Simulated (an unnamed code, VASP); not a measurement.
**Two plane-wave programs on ZrO2**

```
CELL_PARAMETERS angstrom
5.26000 0.00000 0.00000
0.00000 5.06800 0.00000
0.00000 0.00000 5.07700
ATOMIC_POSITIONS crystal
Zr 0.96898 0.73294 0.75353
Zr 0.03102 0.26706 0.25353
Zr 0.46898 0.26706 0.75353
Zr 0.53102 0.73294 0.25353
O 0.63148 0.92871 0.88941
O 0.36852 0.07129 0.38941
O 0.13148 0.07129 0.88941
O 0.86852 0.92871 0.38941
O 0.76717 0.46097 0.00106
O 0.23283 0.53903 0.50106
O 0.26717 0.53903 0.00106
O 0.73283 0.46097 0.50106
```

Measurements of this composition are mostly on another form, of space group No. 14.

Alike in both runs: functional PBE; k mesh 4 × 4 × 4; occupations fermi-dirac, width 0.02 eV; no spin polarisation.

The unnamed code relaxed the structure, and its values are those at the end. VASP's run is a single point on that final structure, the one shown.

|  | VASP | unnamed code |
| --- | --- | --- |
| version | VASP 6.6.1 | unnamed code |
| potentials or method | VASP PAW PBE potentials, release 64 (Zr_sv, O) | plane-wave PAW, scalar-relativistic |
| plane-wave cutoff (eV) | 520 | 420 |
| valence electrons in the cell | 96 | 96 |

```csv
,VASP,unnamed code,unnamed code less VASP
gap on the k mesh at the Fermi level (eV),3.90,3.91,+0.007
pressure (GPa),5.9,5.5,-0.38
rms of the force components (eV/Å),0.010,0.004,-0.0055
```

The unnamed code warned: «gradients_without_spin_orbit».

A k mesh can miss the band edges. A hybrid or GW would open this gap; PBE tends to underestimate it.

How long it took:

- unnamed code: 85 s of wall time on 1 thread of an Arm Neoverse V1, started by `dft run input.yaml --threads 1 --pin off --max-ram 3072MiB --backend cpu --events-out ev --progress --plain --runs-dir out`.

Each time is that of a single run on a shared host, so it is rough. The unnamed code's time covers its whole relaxation, of 6 steps. The unnamed code was a development build.
